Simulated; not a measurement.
AlGaAs2:

```xyz
4
Lattice="2.0057 1.1580 6.5459 -2.0057 1.1580 6.5459 0.0000 -2.3159 6.5459" Properties=species:S:1:pos:R:3 pbc="T T T"
As    0.0000    0.0000    7.3588
As    0.0000    0.0000   17.1860
Ga    0.0000    0.0000    9.8163
Al    0.0000    0.0000    0.0047
```

The cell comes from a database or a generator and needn't be the stable form of this composition.

Base run:

* Program: an electronic-structure code
* Functional: PBEsol
* Potentials or basis: built-in PAW
* Cutoff: 420 eV (not typed: the program's choice for these potentials)
* k mesh: 8 × 8 × 8
* Occupations: fermi-dirac, width 0.05 eV
* Spin: spin-orbit coupling, no magnetisation

Its results: band gap on the k mesh 0.71 eV, direct; pressure -0.1 GPa; largest force 0.040 eV/Å.

Question: The run is repeated on the same cell with these changes: spin from spin-orbit coupling, no magnetisation to no spin polarisation; potential files from those of the base run to others of the same set. What comes out?

Answer: Band gap on the k mesh 0.81 eV, direct; pressure -0.1 GPa; largest force 0.040 eV/Å.

Spin-orbit coupling splits the band edges, which narrows the gap.

Caveats: the PAW data sets come from PBE, with cores solved anew for the run's functional, which leaves a small shift of forces and pressure.

Wall times with 4 atoms in the input: PBEsol band structure, 22 s; PBEsol band structure with spin-orbit coupling, 93 s. They ran on 2 threads of Arm Neoverse V2. Launch command: `dft run input.yaml --threads 2 --pin off --max-ram 5632MiB --backend cpu --events-out ev --progress --plain --runs-dir out`. Each time covers all that its run computed. The hosts were shared, and the program was a development build.
